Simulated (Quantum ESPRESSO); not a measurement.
## LuPd3: zone-centre phonons under several settings

```
Lu Pd
1.0
     4.02900    0.00000    0.00000
     0.00000    4.02900    0.00000
     0.00000    0.00000    4.02900
Lu Pd
1 3
Cartesian
  0.0000 0.0000 0.0000
  2.0145 2.0145 0.0000
  2.0145 0.0000 2.0145
  0.0000 2.0145 2.0145
```

All runs used Quantum ESPRESSO 7.5; k mesh 5 × 5 × 5; relaxed cell; no spin polarisation; cutoff 490 eV; occupations methfessel-paxton, width 0.136 eV.

```tsv
level	potentials	volume (Å³/atom)	pressure (GPa)	lowest optical mode without the field (cm⁻¹)	highest optical mode without the field (cm⁻¹)
LDA	JTH 2.0 LDA	15.79	-0.2	127	200
PBE	JTH 2.0 PBE	?	0.2	?	?
```

**Question.** What stands in the row left open?

**Answer.** Volume 17.56 Å³/atom; lowest optical mode without the field 113 cm⁻¹; highest optical mode without the field 176 cm⁻¹.

Caveats: the mesh is thin for the phonons of a metal; the cutoff is low for these files, which shifts pressure and relaxed volume.

For the row left open. Caveat: the k mesh is coarse; the mesh is thin for the phonons of a metal; the cutoff is low for these files, which shifts pressure and relaxed volume.

Wall time of the runs: LDA phonon run, 22 min on one thread of Intel Xeon Platinum 8488C (Sapphire Rapids); PBE phonon run, 50 min on one thread of Arm Neoverse V1. Each time covers all that its run computed. The hosts were shared with other jobs, which can slow a run.
